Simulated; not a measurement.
**Compressing MnV**

Method: DFT PBEsol, scalar-relativistic, plane waves, PAW. Run with 420 eV cutoff, 14×14×14 k-mesh, Gaussian smearing of 0.10 eV, no spin polarisation.

The relaxed crystal:

```
Mn V
1.0
     2.83699    0.00000    0.00000
     0.00000    2.83699    0.00000
     0.00000    0.00000    2.83699
Mn V
1 1
Direct
  0.00000 0.00000 0.00000
  0.50000 0.50000 0.50000
```

Cell and atoms are relaxed at each pressure within the symmetry of the start, at zero temperature, so transitions that lower the symmetry aren't seen. The k-mesh given is that at zero pressure and may differ at others. a, b and c are the lengths of the cell vectors above.

```csv
P (GPa),V (Å³/atom),V/V0,a (Å),b (Å),c (Å)
-2,11.51,1.008,2.844,2.844,2.844
0,11.42,1.000,2.837,2.837,2.837
2,11.33,0.993,2.830,2.830,2.830
5,11.21,0.982,2.820,2.820,2.820
10,11.02,0.966,2.804,2.804,2.804
20,10.69,0.936,2.775,2.775,2.775
40,10.14,0.888,2.727,2.727,2.727
```

Question: What bulk modulus and pressure derivative fit these points?

Answer: A third-order Birch–Murnaghan fit gives B0 = 266 GPa and B0' = 4.1.

Time and hardware: 7 of the runs behind this (inputs of 2 atoms) took 3.1 to 14 s of wall time each (median 10 s), on 1 to 4 threads of Arm Neoverse V1 (where recorded). Among them: PBEsol cell relaxation, 3.1 s on 4 threads. Some hosts were shared, and the program was a development build.
